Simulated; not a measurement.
# What strain does to NaMgF₃ (Pm-3m)

A 5-atom cell of NaMgF₃ (Pm-3m) from a materials database, relaxed with r2SCAN in a PAW code. Space group Pm-3m (No. 221), cubic; conventional cell a = 3.887 Å, 11.74 Å³ an atom. Na has 12 F at 2.75 Å; Mg has 6 F at 1.94 Å; F has 2 Mg at 1.94 Å and 4 Na at 2.75 Å.

The axes x, y and z are those of this cell:
```yaml
crystal:
  lattice:
    - [3.88688, 0.00000, 0.00000]
    - [0.00000, 3.88688, 0.00000]
    - [0.00000, 0.00000, 3.88688]
  atoms:
    - { symbol: Na, position: [0.00000, 0.00000, 0.00000] }
    - { symbol: Mg, position: [0.50000, 0.50000, 0.50000] }
    - { symbol: F, position: [0.50000, 0.50000, 0.00000] }
    - { symbol: F, position: [0.50000, 0.00000, 0.50000] }
    - { symbol: F, position: [0.00000, 0.50000, 0.50000] }
```

Unstrained: With PBE the valence top lies at R and the conduction bottom at Γ, 6.169 eV higher; the smallest vertical gap, at Γ, is 6.622 eV. The r2SCAN gap is indirect, 7.068 eV (R to Γ), below the direct gap of 7.519 eV at Γ. HSE06 gives an indirect gap of 8.353 eV, from R to Γ; the least direct gap is 8.807 eV at Γ. Meshes: PBE 6×6×6, r2SCAN 6×6×6, HSE06 4×4×4. Strains are changes of length per length. After each strain the atoms were relaxed again with r2SCAN in this cell and within any symmetry left, so distortions that break it or need a larger cell weren't tested; points keep the names that they have in the unstrained zone. Calculated for a static, non-magnetic cell.

Changes of the least gap in eV (an overlap counts as a negative gap):

| strain | volume change (%) | space group | PBE | r2SCAN | HSE06 | energy rise, r2SCAN (meV/atom) |
| --- | --- | --- | --- | --- | --- | --- |
| uniaxial +3.95 % along y | +4.0 | P4/mmm | -0.221 | -0.225 | -0.230 | 8.2 |
| uniaxial +5.93 % along x | +5.9 | P4/mmm | -0.327 | -0.333 | -0.340 | 17.3 |
| epitaxial +1.84 % in the xy plane, free normal strain -0.76 % | +2.9 | P4/mmm | -0.147 | -0.151 | -0.156 | 4.3 |

Uniaxial +3.95 % along y, other directions held. HSE06: the gap goes from 8.353 to 8.123 eV (-0.230 eV). Stress change with r2SCAN, compression positive: xx -1.30, yy -5.32, zz -1.30 GPa.

Uniaxial +5.93 % along x, other directions held. HSE06: the gap goes from 8.353 to 8.013 eV (-0.340 eV). Stress change with r2SCAN, compression positive: xx -7.21, yy -1.87, zz -1.87 GPa.

Epitaxial +1.84 % in the xy plane, free normal strain -0.76 %. HSE06: the gap goes from 8.353 to 8.197 eV (-0.156 eV). Stress change with r2SCAN, compression positive: xx -3.10, yy -3.10, zz +0.02 GPa.

The meshes of the hybrids are coarse, so their gaps aren't converged to the digits shown.

Wall times with 5 atoms in the input: PBE single point (4 runs), 0.76 to 1.3 s each; r2SCAN single point (4 runs), 1.7 to 3.5 s each; HSE06 single point (4 runs), 12 to 17 s each. They ran on 4 threads of Arm Neoverse V1. Launch command: `dft run input.yaml --threads 4 --pin off --max-ram 4608MiB --backend cpu --events-out ev --progress --plain --runs-dir out`. Each time covers all that its run computed. The hosts were shared, and the program was a development build.
